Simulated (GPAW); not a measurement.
The system is MgAl2C2.

```xyz
5
Lattice="3.3770 0.0000 0.0000 -1.6885 2.9246 0.0000 0.0000 0.0000 5.8170" Properties=species:S:1:pos:R:3 pbc="T T T"
Al    1.6885    0.9749    3.6222
Al    0.0000    1.9497    2.1948
Mg    0.0000    0.0000    0.0000
C     1.6885    0.9749    1.5438
C     0.0000    1.9497    4.2732
```

Base run:

| Quantity | Value |
| --- | --- |
| Program | GPAW 26.7.0 |
| Functional | revPBE |
| Potentials or basis | the program's PAW data sets (release 1.2.1) made for this functional |
| Cutoff | 800 eV |
| Basis | pw |
| k mesh | 7 × 7 × 4 |
| Occupations | fermi-dirac, width 0.05 eV |
| Spin | no spin polarisation |

Its results: band gap on the k mesh 1.66 eV, indirect (least direct gap 2.57 eV); pressure 6.0 GPa; largest force 3.123 eV/Å.

**Question.** The run is repeated on the same cell with these changes: functional from revPBE to LDA. What comes out?

**Answer.** Band gap on the k mesh 1.63 eV, indirect (least direct gap 2.55 eV); pressure -3.2 GPa; largest force 3.026 eV/Å.

LDA binds more tightly than revPBE, so the same cell stands under less pressure.

Caveats: forces of over 1 eV/Å show positions far from the minimum, so gaps and moduli don't describe the material at rest.

A k mesh can miss the band edges.

Wall times with 5 atoms in the input: revPBE band structure, 1.7 min; LDA band structure, 1.8 min. They ran on one thread of AMD EPYC 7R43 (Zen 3). The times give a sense of scale, and aren't a controlled comparison. The hosts were shared with other jobs, which can slow a run.
